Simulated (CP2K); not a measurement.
# ThSb (Fm-3m) in CP2K: notebook, part 2 of 2

CP2K 2026.2. The steps go on from the part before.

**3. Projected density of states, r2SCAN+D4+U (conventional cell)**

thsb_pdos.inp

```
&GLOBAL
  PROJECT thsb_pdos
  RUN_TYPE ENERGY_FORCE
  PRINT_LEVEL LOW
&END GLOBAL
&FORCE_EVAL
  METHOD QS
  STRESS_TENSOR ANALYTICAL
  &DFT
    BASIS_SET_FILE_NAME BASIS_MOLOPT_PSI
    BASIS_SET_FILE_NAME BASIS_MOLOPT
    POTENTIAL_FILE_NAME GTH_POTENTIALS
    PLUS_U_METHOD MULLIKEN
    &MGRID
      CUTOFF 675
      REL_CUTOFF 60
      NGRIDS 5
    &END MGRID
    &QS
      METHOD GPW
      EPS_DEFAULT 1.0E-10
    &END QS
    &KPOINTS
      SCHEME MONKHORST-PACK 4 4 4
      GAMMA_CENTERED T
      SYMMETRY T
      SYMMETRY_BACKEND SPGLIB
    &END KPOINTS
    &SCF
      SCF_GUESS ATOMIC
      EPS_SCF 1.0E-6
      MAX_SCF 100
      ADDED_MOS 42
      CHOLESKY OFF
      EPS_EIGVAL 1.0E-7
      &DIAGONALIZATION ON
        ALGORITHM STANDARD
      &END DIAGONALIZATION
      &MIXING ON
        METHOD BROYDEN_MIXING
        ALPHA 0.4
        BETA 1.5
        NBUFFER 8
      &END MIXING
      &SMEAR ON
        METHOD FERMI_DIRAC
        ELECTRONIC_TEMPERATURE [K] 116.045
      &END SMEAR
    &END SCF
    &XC
      &XC_FUNCTIONAL
        &MGGA_X_R2SCAN
        &END MGGA_X_R2SCAN
        &MGGA_C_R2SCAN
        &END MGGA_C_R2SCAN
      &END XC_FUNCTIONAL
      &VDW_POTENTIAL
        POTENTIAL_TYPE PAIR_POTENTIAL
        &PAIR_POTENTIAL
          TYPE DFTD4
          REFERENCE_FUNCTIONAL r2SCAN
          D4_CUTOFF 20
        &END PAIR_POTENTIAL
      &END VDW_POTENTIAL
    &END XC
    &PRINT
      &KPOINTS ON
      &END KPOINTS
      &MULLIKEN ON
      &END MULLIKEN
      &MO ON
        ENERGIES T
        OCCUPATION_NUMBERS T
        &EACH
          QS_SCF 0
        &END EACH
        ADD_LAST NUMERIC
      &END MO
      &LOWDIN ON
      &END LOWDIN
      &HIRSHFELD ON
        SHAPE_FUNCTION DENSITY
      &END HIRSHFELD
      &DOS ON
        &PDOS
          COMPONENTS T
        &END PDOS
        &CURVE
          ENERGY_UNIT EV
          ENERGY_ZERO ABSOLUTE
          &BROADEN
            TYPE GAUSSIAN
            WIDTH [eV] 0.2
          &END BROADEN
        &END CURVE
        DELTA_E 0.001837
      &END DOS
    &END PRINT
  &END DFT
  &SUBSYS
    &CELL
      CELL_FILE_NAME ThSb.cif
      CELL_FILE_FORMAT CIF
      PERIODIC XYZ
    &END CELL
    &TOPOLOGY
      COORD_FILE_NAME ThSb.cif
      COORD_FILE_FORMAT CIF
      USE_ELEMENT_AS_KIND T
    &END TOPOLOGY
    &KIND Th
      BASIS_SET DZVP-MOLOPT-SR-GTH-q12
      POTENTIAL GTH-PBE-q12
      &DFT_PLUS_U
        L 3
        U_MINUS_J [eV] 5
      &END DFT_PLUS_U
    &END KIND
    &KIND Sb
      BASIS_SET DZVP-MOLOPT-SR-GTH-q5
      POTENTIAL GTH-SCAN-q5
      POTENTIAL_FILE_NAME POTENTIAL_UZH
    &END KIND
    &PRINT
      &ATOMIC_COORDINATES ON
      &END ATOMIC_COORDINATES
      &CELL ON
      &END CELL
    &END PRINT
  &END SUBSYS
  &PRINT
    &FORCES ON
    &END FORCES
    &STRESS_TENSOR ON
    &END STRESS_TENSOR
  &END PRINT
&END FORCE_EVAL
```

ThSb.cif

```cif
data_ThSb
_cell_length_a 6.31800000
_cell_length_b 6.31800000
_cell_length_c 6.31800000
_cell_angle_alpha 90.00000000
_cell_angle_beta 90.00000000
_cell_angle_gamma 90.00000000
_space_group_name_H-M_alt 'Fm-3m'
_space_group_name_Hall '-F 4 2 3'
_space_group_IT_number 225
loop_
_space_group_symop_operation_xyz
'x,y,z'
'-x,-y,-z'
'-y,x,z'
'y,-x,-z'
'-x,-y,z'
'x,y,-z'
'y,-x,z'
'-y,x,-z'
'x,-y,-z'
'-x,y,z'
'-y,-x,-z'
'y,x,z'
'-x,y,-z'
'x,-y,z'
'y,x,-z'
'-y,-x,z'
'z,x,y'
'-z,-x,-y'
'z,-y,x'
'-z,y,-x'
'z,-x,-y'
'-z,x,y'
'z,y,-x'
'-z,-y,x'
'-z,x,-y'
'z,-x,y'
'-z,-y,-x'
'z,y,x'
'-z,-x,y'
'z,x,-y'
'-z,y,x'
'z,-y,-x'
'y,z,x'
'-y,-z,-x'
'x,z,-y'
'-x,-z,y'
'-y,z,-x'
'y,-z,x'
'-x,z,y'
'x,-z,-y'
'-y,-z,x'
'y,z,-x'
'-x,-z,-y'
'x,z,y'
'y,-z,-x'
'-y,z,x'
'x,-z,y'
'-x,z,-y'
'x,y+1/2,z+1/2'
'-x,-y+1/2,-z+1/2'
'-y,x+1/2,z+1/2'
[... 62 lines left out ...]
'-z+1/2,-x,-y+1/2'
'z+1/2,-y,x+1/2'
'-z+1/2,y,-x+1/2'
'z+1/2,-x,-y+1/2'
'-z+1/2,x,y+1/2'
'z+1/2,y,-x+1/2'
'-z+1/2,-y,x+1/2'
'-z+1/2,x,-y+1/2'
'z+1/2,-x,y+1/2'
'-z+1/2,-y,-x+1/2'
'z+1/2,y,x+1/2'
'-z+1/2,-x,y+1/2'
'z+1/2,x,-y+1/2'
'-z+1/2,y,x+1/2'
'z+1/2,-y,-x+1/2'
'y+1/2,z,x+1/2'
'-y+1/2,-z,-x+1/2'
'x+1/2,z,-y+1/2'
'-x+1/2,-z,y+1/2'
'-y+1/2,z,-x+1/2'
'y+1/2,-z,x+1/2'
'-x+1/2,z,y+1/2'
'x+1/2,-z,-y+1/2'
'-y+1/2,-z,x+1/2'
'y+1/2,z,-x+1/2'
'-x+1/2,-z,-y+1/2'
'x+1/2,z,y+1/2'
'y+1/2,-z,-x+1/2'
'-y+1/2,z,x+1/2'
'x+1/2,-z,y+1/2'
'-x+1/2,z,-y+1/2'
'x+1/2,y+1/2,z'
'-x+1/2,-y+1/2,-z'
'-y+1/2,x+1/2,z'
'y+1/2,-x+1/2,-z'
'-x+1/2,-y+1/2,z'
'x+1/2,y+1/2,-z'
'y+1/2,-x+1/2,z'
'-y+1/2,x+1/2,-z'
'x+1/2,-y+1/2,-z'
'-x+1/2,y+1/2,z'
'-y+1/2,-x+1/2,-z'
'y+1/2,x+1/2,z'
'-x+1/2,y+1/2,-z'
'x+1/2,-y+1/2,z'
'y+1/2,x+1/2,-z'
'-y+1/2,-x+1/2,z'
'z+1/2,x+1/2,y'
'-z+1/2,-x+1/2,-y'
'z+1/2,-y+1/2,x'
'-z+1/2,y+1/2,-x'
'z+1/2,-x+1/2,-y'
'-z+1/2,x+1/2,y'
'z+1/2,y+1/2,-x'
'-z+1/2,-y+1/2,x'
'-z+1/2,x+1/2,-y'
'z+1/2,-x+1/2,y'
'-z+1/2,-y+1/2,-x'
'z+1/2,y+1/2,x'
'-z+1/2,-x+1/2,y'
'z+1/2,x+1/2,-y'
'-z+1/2,y+1/2,x'
'z+1/2,-y+1/2,-x'
'y+1/2,z+1/2,x'
'-y+1/2,-z+1/2,-x'
'x+1/2,z+1/2,-y'
'-x+1/2,-z+1/2,y'
'-y+1/2,z+1/2,-x'
'y+1/2,-z+1/2,x'
'-x+1/2,z+1/2,y'
'x+1/2,-z+1/2,-y'
'-y+1/2,-z+1/2,x'
'y+1/2,z+1/2,-x'
'-x+1/2,-z+1/2,-y'
'x+1/2,z+1/2,y'
'y+1/2,-z+1/2,-x'
'-y+1/2,z+1/2,x'
'x+1/2,-z+1/2,y'
'-x+1/2,z+1/2,-y'
loop_
_atom_site_label
_atom_site_type_symbol
_atom_site_symmetry_multiplicity
_atom_site_Wyckoff_symbol
_atom_site_fract_x
_atom_site_fract_y
_atom_site_fract_z
_atom_site_occupancy
Th1 Th 4 a 0.0000000000 0.0000000000 0.0000000000 1
Sb1 Sb 4 b 0.5000000000 0.0000000000 0.0000000000 1
```

Potentials or basis: GTH_POTENTIALS Th GTH-PBE-q12; POTENTIAL_UZH Sb GTH-SCAN-q5; DZVP-MOLOPT-SR-GTH basis.

The run is started by

```sh
OMP_NUM_THREADS=2 cp2k.psmp -i thsb_pdos.inp -o thsb_pdos.out
```

Run time: 12 min. Hardware: 2 threads of Arm Neoverse N1, shared host; peak memory 1.6 GiB.

The run converged. Its results:

| Quantity | Value |
| --- | --- |
| Free energy | -4517.1811 eV |
| Band gap on the k mesh | none (metal or under the smearing width) |
| Mulliken charges | Th -0.11; Sb +0.11 e |
| Hirshfeld charges | Th +0.24; Sb -0.24 e |

Levels at points of the mesh, in eV from the Fermi level:
```
           k point  band 30  band 31  band 32  band 33  band 34  band 35  band 36  band 37  band 38  band 39
(0.00, 0.00, 0.00)    -1.62    -1.62    -1.62    -1.05    -1.05    -1.04    -0.38    -0.38    -0.38     0.43
(0.00, 0.00, 0.50)    -1.82    -1.82    -1.82    -1.46    -1.46     0.96     0.96     1.06     1.06     1.06
(0.00, 0.50, 0.50)    -2.88    -2.88    -2.88     1.05     1.05     1.05     1.05     1.81     1.81     1.81
(0.50, 0.50, 0.50)    -3.61    -3.61    -3.61     2.24     2.24     2.24     2.24     2.42     2.42     2.42
```

States per cell in windows of 1 eV (zero at the Fermi level; states under -8 eV left out):
| from (eV) | total |
| --- | --- |
| -8.0 | 0.00 |
| -7.0 | 0.00 |
| -6.0 | 0.73 |
| -5.0 | 4.47 |
| -4.0 | 8.64 |
| -3.0 | 8.84 |
| -2.0 | 1.76 |
| -1.0 | 3.64 |
| 0.0 | 3.27 |
| 1.0 | 8.98 |
| 2.0 | 9.49 |
| 3.0 | 9.39 |
| 4.0 | 8.93 |
| 5.0 | 18.83 |
| 6.0 | 22.98 |
| 7.0 | 1.93 |

Caveat: Mulliken charges move with the basis; the potentials were made for another functional, which shifts forces and pressure; this program's U acts on Mulliken populations of all basis functions of the shell, so it isn't the U of plane-wave codes; energies scatter by some meV and the pressure isn't listed; spin-orbit coupling is left out, which moves the levels of the heavy elements; the basis of atomic orbitals isn't converged, which shifts pressures, moduli and gaps; U without spin polarisation on a metal has little footing; pairwise dispersion overbinds metals, which lowers pressure and volume; the U is typed as a test and isn't derived for this compound.

**4. Density of states, TASK+rVV10, collinear spin, random start (atoms moved at random, drawn with an rms of 0.02 Å)**

thsb_dos.inp

```
&GLOBAL
  PROJECT thsb_dos
  RUN_TYPE ENERGY_FORCE
  PRINT_LEVEL LOW
&END GLOBAL
&FORCE_EVAL
  METHOD QS
  STRESS_TENSOR ANALYTICAL
  &DFT
    BASIS_SET_FILE_NAME BASIS_MOLOPT_PSI
    BASIS_SET_FILE_NAME BASIS_MOLOPT
    POTENTIAL_FILE_NAME GTH_POTENTIALS
    UKS T
    MULTIPLICITY 2
    &MGRID
      CUTOFF 675
      REL_CUTOFF 60
      NGRIDS 5
    &END MGRID
    &QS
      METHOD GPW
      EPS_DEFAULT 1.0E-9
    &END QS
    &KPOINTS
      SCHEME MONKHORST-PACK 6 6 6
      GAMMA_CENTERED T
      SYMMETRY T
      SYMMETRY_BACKEND SPGLIB
    &END KPOINTS
    &SCF
      SCF_GUESS ATOMIC
      EPS_SCF 1.0E-6
      MAX_SCF 150
      ADDED_MOS 15 16
      CHOLESKY OFF
      EPS_EIGVAL 1.0E-7
      &DIAGONALIZATION ON
        ALGORITHM STANDARD
      &END DIAGONALIZATION
      &MIXING ON
        METHOD BROYDEN_MIXING
        ALPHA 0.2
        BETA 1.5
        NBUFFER 10
      &END MIXING
      &SMEAR ON
        METHOD FERMI_DIRAC
        ELECTRONIC_TEMPERATURE 1160.45
        FIXED_MAGNETIC_MOMENT 0.0
      &END SMEAR
    &END SCF
    &XC
      &XC_FUNCTIONAL
        &MGGA_X_TASK
        &END MGGA_X_TASK
        &LDA_C_PW
        &END LDA_C_PW
      &END XC_FUNCTIONAL
      &VDW_POTENTIAL
        POTENTIAL_TYPE NON_LOCAL
        &NON_LOCAL
          TYPE RVV10
          PARAMETERS 6.3 0.0093
          KERNEL_FILE_NAME rVV10_kernel_table.dat
          CUTOFF 300
        &END NON_LOCAL
      &END VDW_POTENTIAL
    &END XC
    &PRINT
      &KPOINTS ON
      &END KPOINTS
      &MULLIKEN ON
      &END MULLIKEN
      &MO ON
        ENERGIES T
        OCCUPATION_NUMBERS T
        &EACH
          QS_SCF 0
        &END EACH
        ADD_LAST NUMERIC
      &END MO
      &LOWDIN ON
      &END LOWDIN
      &HIRSHFELD ON
        SHAPE_FUNCTION DENSITY
      &END HIRSHFELD
      &DOS ON
        &CURVE
          ENERGY_UNIT EV
          ENERGY_ZERO ABSOLUTE
          &BROADEN
            TYPE LORENTZIAN
            WIDTH [eV] 0.15
          &END BROADEN
        &END CURVE
        DELTA_E 0.001837
      &END DOS
    &END PRINT
  &END DFT
  &SUBSYS
    &CELL
      A 4.4675006435 0.0000000000 0.0000000000
      B 2.2337503218 3.8689690487 0.0000000000
      C 2.2337503218 1.2896563496 3.6476990007
      PERIODIC XYZ
    &END CELL
    &COORD
      SCALED
      Th  -0.0014960000 0.0014790000 -0.0003180000
      Sb  0.4992800000 0.5022350000 0.4944880000
    &END COORD
    &KIND Th
      BASIS_SET DZVP-MOLOPT-SR-GTH-q12
      POTENTIAL GTH-PBE-q12
      MAGNETIZATION 0.46
    &END KIND
    &KIND Sb
      BASIS_SET DZVP-MOLOPT-SR-GTH-q5
      POTENTIAL GTH-SCAN-q5
      POTENTIAL_FILE_NAME POTENTIAL_UZH
    &END KIND
    &PRINT
      &ATOMIC_COORDINATES ON
      &END ATOMIC_COORDINATES
      &CELL ON
      &END CELL
      &SYMMETRY ON
      &END SYMMETRY
    &END PRINT
  &END SUBSYS
  &PRINT
    &FORCES ON
    &END FORCES
    &STRESS_TENSOR ON
    &END STRESS_TENSOR
  &END PRINT
&END FORCE_EVAL
```

Potentials or basis: GTH_POTENTIALS Th GTH-PBE-q12; POTENTIAL_UZH Sb GTH-SCAN-q5; DZVP-MOLOPT-SR-GTH basis.

The run is started by

```sh
OMP_NUM_THREADS=2 cp2k.psmp -i thsb_dos.inp -o thsb_dos.out
```

thsb_dos.out:

```text

 CP2K| version string:                                       CP2K version 2026.2
 CP2K| Input file name                                              thsb_dos.inp

 GLOBAL| Force Environment number                                              1
 GLOBAL| Basis set file name                                    BASIS_MOLOPT_PSI
 GLOBAL| Potential file name                                      GTH_POTENTIALS
 GLOBAL| MM Potential file name                                     MM_POTENTIAL
 GLOBAL| Coordinate file name                                      __STD_INPUT__
 GLOBAL| Method name                                                        CP2K
 GLOBAL| Project name                                                   thsb_dos
 GLOBAL| Run type                                                   ENERGY_FORCE
 GLOBAL| FFT library                                                       FFTW3
[... 5 lines left out ...]
 GLOBAL| Global print level                                                  LOW
 GLOBAL| Total number of message passing processes                             1
 GLOBAL| Number of threads for this process                                    2
 GLOBAL| CPU model name                                                  UNKNOWN

 CELL| Volume [angstrom^3]:                                            63.049097
 CELL| Vector a [angstrom]:       4.468     0.000     0.000   |a| =     4.467501
 CELL| Vector b [angstrom]:       2.234     3.869     0.000   |b| =     4.467501
 CELL| Vector c [angstrom]:       2.234     1.290     3.648   |c| =     4.467501
 CELL| Angle (b,c), alpha [degree]:                                    60.000000
 CELL| Angle (a,c), beta  [degree]:                                    60.000000
 CELL| Angle (a,b), gamma [degree]:                                    60.000000
 CELL| Numerically orthorhombic:                                              NO
 CELL| Periodicity                                                           XYZ

 CELL_REF| Volume [angstrom^3]:                                        63.049097
 CELL_REF| Vector a [angstrom     4.468     0.000     0.000   |a| =     4.467501
 CELL_REF| Vector b [angstrom     2.234     3.869     0.000   |b| =     4.467501
 CELL_REF| Vector c [angstrom     2.234     1.290     3.648   |c| =     4.467501
 CELL_REF| Angle (b,c), alpha [degree]:                                60.000000
 CELL_REF| Angle (a,c), beta  [degree]:                                60.000000
 CELL_REF| Angle (a,b), gamma [degree]:                                60.000000
 CELL_REF| Numerically orthorhombic:                                          NO
 CELL_REF| Periodicity                                                       XYZ
[... 10 lines left out ...]

[... 242 lines left out ...]
 MO|      5              -0.027204              -0.740252               1.000000
 MO|      6               0.200403               5.453231               1.000000
[... 346 lines left out ...]
 MO|     23               0.806710              21.951689               0.000000
 MO|     24               0.810230              22.047485               0.000000
 MO| Sum:                                                               8.999400
 MO| E(Fermi):            0.376038 a.u.         10.232526 eV

 [... the levels of further k-points ...]

   Calculate DOS at iteration step                                   0
   Using a  6  6  6 MONKHORST-PACK grid

   Calculate DOS at iteration step                                   0
   Using a  6  6  6 MONKHORST-PACK grid

  Integrated spin density:                                         -0.0000072870
  Integrated absolute spin density:                                 0.0000087744

 !-----------------------------------------------------------------------------!
                     Mulliken Population Analysis

 #  Atom  Element  Kind  Atomic population (alpha,beta) Net charge  Spin moment
       1     Th       1         6.212114     6.212127    -0.424241    -0.000012
       2     Sb       2         2.287882     2.287877     0.424241     0.000005
 # Total charge and spin        8.499996     8.500004     0.000000    -0.000007

 !-----------------------------------------------------------------------------!

 !-----------------------------------------------------------------------------!
                           Hirshfeld Charges

  #Atom  Element  Kind  Ref Charge     Population       Spin moment  Net charge
      1       Th     1      12.000    5.864   5.864           -0.000      0.273
      2       Sb     2       5.000    2.636   2.636           -0.000     -0.273

  Total Charge                                                            0.000
 !-----------------------------------------------------------------------------!

 LOWDIN POPULATION ANALYSIS

 #  Atom  Element  Kind  Atomic population (alpha,beta) Net charge  Spin moment
       1     Th       1         6.510452     6.510459    -1.020911    -0.000007
       2     Sb       2         1.989544     1.989545     1.020911    -0.000001
 # Total charge and spin        8.499996     8.500004     0.000000    -0.000007

 ENERGY| Total FORCE_EVAL ( QS ) energy [hartree]            -41.562864493441936

 FORCES| Atomic forces [hartree/bohr]
 FORCES|   Atom     x               y               z               |f|
 FORCES|      1 -1.00598491E-03 -5.89638212E-04 -2.95647037E-03   3.17811200E-03
 FORCES|      2  1.01375359E-03  5.85871257E-04  2.95693776E-03   3.18031797E-03
 FORCES| Sum     7.76867843E-06 -3.76695465E-06  4.67392206E-07
 FORCES| Total atomic force                                       8.64643090E-06

 STRESS| Analytical stress tensor [bar]
 STRESS|                        x                   y                   z
 STRESS|      x        4.18870427673E+04  -6.27786743909E+01   6.03443906057E+01
 STRESS|      y       -6.27786743909E+01   4.19622699983E+04   3.51246560863E+01
 STRESS|      z        6.03443906057E+01   3.51246560863E+01   4.18595363640E+04
 STRESS| 1/3 Trace                                             4.19029497099E+04
 STRESS| Determinant                                           7.35751075175E+13

 STRESS| Eigenvectors and eigenvalues of the analytical stress tensor [bar]
 STRESS|                        1                   2                   3
 STRESS| Eigenvalues   4.17855685910E+04   4.19254335486E+04   4.19978469900E+04
 STRESS|      x           0.631398732183      0.601236432559     -0.489745232913
 STRESS|      y           0.360771464243      0.331291601566      0.871831305540
 STRESS|      z          -0.686425226508      0.727159285779      0.007731850919
```

dos:

```text
# DOS at iteration step i = 0
# E(Fermi) =     0.376038    0.376038 a.u. =    10.232526   10.232526 eV
# E(HOCO)  =     0.459437    0.459436 a.u. =    12.501909   12.501902 eV
# Energy zero: ABSOLUTE
# Lorentzian broadening, FWHM = 0.00551240 a.u. = 0.150000 eV
#  Energy[eV]  Alpha_Density    Occupation   Beta_Density     Occupation
-14.72515 0.00462 0.00462 0.00462 0.00462
-14.67516 0.00474 0.00474 0.00474 0.00474
-14.62517 0.00486 0.00486 0.00486 0.00486
-14.57518 0.00499 0.00499 0.00499 0.00499
-14.52520 0.00513 0.00513 0.00513 0.00513
-14.47521 0.00527 0.00527 0.00527 0.00527
[... 732 lines left out ...]
22.16549 1.13850 0.00000 1.13852 0.00000
22.21548 1.31122 0.00000 1.31123 0.00000
```

Wall time 24 min (2 threads of Arm Neoverse N1, shared host); peak memory 0.96 GiB.

Results:

* Free energy: -1130.9831 eV
* Pressure: 4.2 GPa
* Largest force: 0.164 eV/Å
* Net moment: 0.00 μB per cell
* Absolute moment: 0.00 μB per cell
* Mulliken charges: Th -0.42; Sb +0.42 e
* Hirshfeld charges: Th +0.27; Sb -0.27 e

Forces on the atoms (eV/Å):
```
Th  -0.052 -0.030 -0.152
Sb   0.052  0.030  0.152
```

Caveat: Mulliken charges move with the basis; the potentials were made for another functional, which shifts forces and pressure; rVV10's b wasn't fitted to this functional; spin-orbit coupling is left out, which moves the levels of the heavy elements; the basis of atomic orbitals isn't converged, which shifts pressures, moduli and gaps.
